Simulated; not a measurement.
# PtAu: equation of state with PBE

Crystal: PtAu.

```xyz
2
Lattice="1.4096 0.8139 4.7534 -1.4096 0.8139 4.7534 0.0000 -1.6277 4.7534" Properties=species:S:1:pos:R:3 pbc="T T T"
Au    0.0000    0.0000    0.0000
Pt    0.0000    0.0000    7.1301
```

The cell comes from a database or a generator and needn't be the stable form of this composition.

```json
{
 "Program": "unnamed code",
 "Task": "equation of state",
 "Functional": "PBE",
 "Potentials or basis": "all-electron LAPW, scalar-relativistic",
 "Basis error allowed": "0.0005 eV/atom",
 "k mesh": "11 × 11 × 11",
 "Occupations": "fermi-dirac, width 0.05 eV",
 "Spin": "no spin polarisation"
}
```

```yaml
Equilibrium_volume: 16.69 Å³/atom
Bulk_modulus_at_fixed_shape_and_positions: 191 GPa
Pressure_derivative_of_the_bulk_modulus: 5.6
```

Energy against volume, from the lowest point:
```
volume (Å³/atom)  energy (meV/atom)
          15.379              74.02
          15.706              39.86
          16.033              17.02
          16.360               4.13
          16.687               0.00
          17.015               3.55
          17.342              13.84
```

All runs of the series together: 21 min on 1 thread of Intel(R) Xeon(R) Processor @ 2.50GHz (Skylake/Cascade Lake) (shared host).

Caveat: the cell was scaled at fixed shape and fractional positions, which overstates the stiffness of a crystal with free parameters, most of all of layers and chains. Spin-orbit coupling is left out, which matters for the levels of Au, Pt.
